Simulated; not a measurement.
## Na2TiF6 — coordination and 23Na quadrupole coupling

Cell: a computed structure from the Materials Project (it need not be an observed phase), atoms as given.

```cif
data_Na2TiF6
_symmetry_space_group_name_H-M 'P321'
_symmetry_Int_Tables_number 150
_cell_length_a 9.1337
_cell_length_b 9.1337
_cell_length_c 5.0310
_cell_angle_alpha 90.000
_cell_angle_beta 90.000
_cell_angle_gamma 120.000
loop_
_atom_site_label
_atom_site_type_symbol
_atom_site_symmetry_multiplicity
_atom_site_Wyckoff_symbol
_atom_site_fract_x
_atom_site_fract_y
_atom_site_fract_z
Na1 Na 3 e 0.6283 0.0000 0.0000
Na3 Na 3 f 0.2924 0.0000 0.5000
Ti7 Ti 2 d 0.6667 0.3333 0.5032
Ti9 Ti 1 a 0.0000 0.0000 0.0000
F10 F 6 g 0.4718 0.2483 0.2907
F11 F 6 g 0.1945 0.1110 0.7872
F12 F 6 g 0.4521 0.5917 0.2840
```

One atom of each set is listed.

Computed with an electronic-structure code: DFT, r2SCAN, plane waves and PAW, scalar-relativistic, 500 eV cutoff, Γ-centred 3×3×5 k-points, Fermi–Dirac smearing 0.02 eV.

Q(23Na) = 104.0 mb.

(1) Order the Na environments from the weakest to the strongest quadrupole coupling.
A. Na1: 6 F at 2.27–2.36 Å
B. Na3: 6 F at 2.20–2.30 Å

## Answers

(1) A (0.566 MHz, η = 0.38), B (1.05 MHz, η = 0.80).

Like point charges on the first shell alone (each adding as 1/d³) would give the same order.

Run time: a run of the calculation behind this (27 atoms in its input) took 3 min of wall time on one thread of Arm Neoverse V1. The command was `dft run input.yaml --threads 1 --pin off --max-ram 2560MiB --backend cpu --events-out ev --progress --plain --runs-dir out`. The host was shared with other jobs. The program was a development build.
